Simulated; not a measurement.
Runs of the program on Cu. It takes space group I4/mmm (No. 139, tetragonal). The conventional cell has a = 2.886 Å, b = 2.886 Å, c = 2.752 Å, α = 90.00°, β = 90.00°, γ = 90.00°. Around Cu (site symmetry 4/mmm) lie 10 Cu at 2.46 to 2.75 Å. This isn't the form of Cu at room conditions, which is fcc.

```csv
task,level,potentials or basis,spin,U,cell,cutoff (eV),smearing,basis error allowed,gap on the mesh (eV),pressure (GPa),V0 of scaled cells (Å³/atom),B0 (GPa)
equation of state,LDA,"all-electron LAPW, scalar-relativistic",off,-,as given,-,fermi-dirac 0.05 eV,0.001 eV/atom,-,-,(a),186
band structure,PBEsol,all-electron PAW datasets made for the crystal,off,-,as given,320,fermi-dirac 0.05 eV,-,-,-1.4,-,-
equation of state,PBEsol,"all-electron LAPW, scalar-relativistic",off,-,as given,-,fermi-dirac 0.05 eV,0.0005 eV/atom,-,-,11.36,165
band structure,LDA,"all-electron LAPW, scalar-relativistic",off,-,as given,322,fermi-dirac 0.05 eV,0.001 eV/atom,-,-7.8,-,-
band structure,r2SCAN,"all-electron LAPW, scalar-relativistic",off,-,as given,322,fermi-dirac 0.05 eV,0.001 eV/atom,-,0.2,-,-
band structure,PBEsol,"all-electron LAPW, inner shells corrected to Dirac's equation",off,-,as given,322,fermi-dirac 0.05 eV,0.001 eV/atom,-,-1.4,-,-
relaxation of the atoms,LDA+U,"all-electron LAPW, scalar-relativistic",off,Cu d U = 0.0 eV,atoms relaxed from: cell strained at random at fixed volume,-,methfessel-paxton 0.2 eV,0.001 eV/atom,none,-7.5,-,-
equation of state,PBEsol,"all-electron LAPW, scalar-relativistic",off,-,as given,-,fermi-dirac 0.05 eV,0.001 eV/atom,-,-,11.36,165
single point,PBEsol,"all-electron LAPW, scalar-relativistic",off,-,as given,322,fermi-dirac 0.05 eV,0.001 eV/atom,none,-1.4,-,-
band structure,PBEsol,"all-electron LAPW, non-relativistic",off,-,as given,322,fermi-dirac 0.05 eV,0.001 eV/atom,-,3.1,-,-
relaxation of cell and atoms,PBEsol,"all-electron LAPW, scalar-relativistic","collinear, ferromagnetic start",-,relaxed from: cell strained at random at fixed volume,-,methfessel-paxton 0.1 eV,0.001 eV/atom,-,0.0,-,-
equation of state,r2SCAN,"all-electron LAPW, scalar-relativistic",off,-,as given,-,fermi-dirac 0.05 eV,0.001 eV/atom,-,-,(b),159
```

Alike in all rows: k mesh 13 × 13 × 13.

Task: Estimate the missing entries.

Result: (a) 10.93; (b) 11.47.

Caveats: the cell was scaled at fixed shape and fractional positions, which overstates the stiffness of a crystal with free parameters, most of all of layers and chains (some runs); the program warned that the printed levels may be off, so bands, gaps and densities of states are rough (some runs); U is the effective U less J, on atomic orbitals that reach past the spheres (some runs); U without spin polarisation on a metal has little footing (some runs); the U is typed as a test and isn't derived for this compound (some runs).

A k mesh can miss the band edges.

A gap of «none» marks a metal or a gap under the smearing width.

Not every run made on this cell is shown here.

Time and hardware: 12 timed runs behind this took 4.9 s to 19 min of wall time each (median 48 s), on one thread of various AMD EPYC, Arm Neoverse and Intel Xeon processors. For example: LDA band structure, 4.9 s; PBEsol single point, 9.5 s; PBEsol band structure (3 runs), 11 to 14 s each; PBEsol equation of state (2 runs), 82 to 86 s each; r2SCAN equation of state, 98 s; PBEsol cell relaxation, 19 min. Launch command of the longest: `dft run input.yaml --threads 1 --pin off --max-ram 3072MiB --backend cpu --events-out ev --progress --plain --runs-dir out`. This isn't a like-for-like benchmark. The hosts were shared, and the program was a development build.
